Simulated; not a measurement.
Relativity in ZrRh

```
Zr Rh
1.0
     3.29500    0.00000    0.00000
     0.00000    3.29500    0.00000
     0.00000    0.00000    3.29500
Zr Rh
1 1
Direct
  0.50000 0.50000 0.50000
  0.00000 0.00000 0.00000
```

Atom numbers follow the list: Zr1, Rh2.

The cell is COD entry 1523579, as deposited and not checked against the literature; nothing was relaxed.

Spin polarisation is left out, and whether a magnetic state lies lower isn't shown here.

One fixed cell is solved with PBE by LAPW (all electrons) under different relativistic treatments. Pressure is positive in compression.

The runs use a Γ-centred 11×11×11 k mesh, Fermi–Dirac smearing of 0.05 eV, basis error target 1 meV/atom, no spin polarisation.

```
                                             setting  P (GPa)
                                 scalar-relativistic     0.10
                                    non-relativistic        ?
                            with spin–orbit coupling        ?
                   scalar-relativistic, point nuclei     0.10
scalar-relativistic, inner shells corrected to Dirac     0.11
```

Q: Give the missing entry: row "with spin–orbit coupling", column "P (GPa)".

A: 0.15.

Q: What belongs in the row "non-relativistic", column "P (GPa)"?

A: 3.13.

Time and hardware: 4 timed runs behind this (inputs of 2 atoms) took 20 s to 4 min of wall time each, on one thread of Arm Neoverse V1 (where recorded). Launch command of the longest: `dft run input.yaml --threads 1 --pin off --max-ram 2048MiB --backend cpu --events-out ev --progress --plain --runs-dir out`. Some hosts were shared, and the program was a development build.
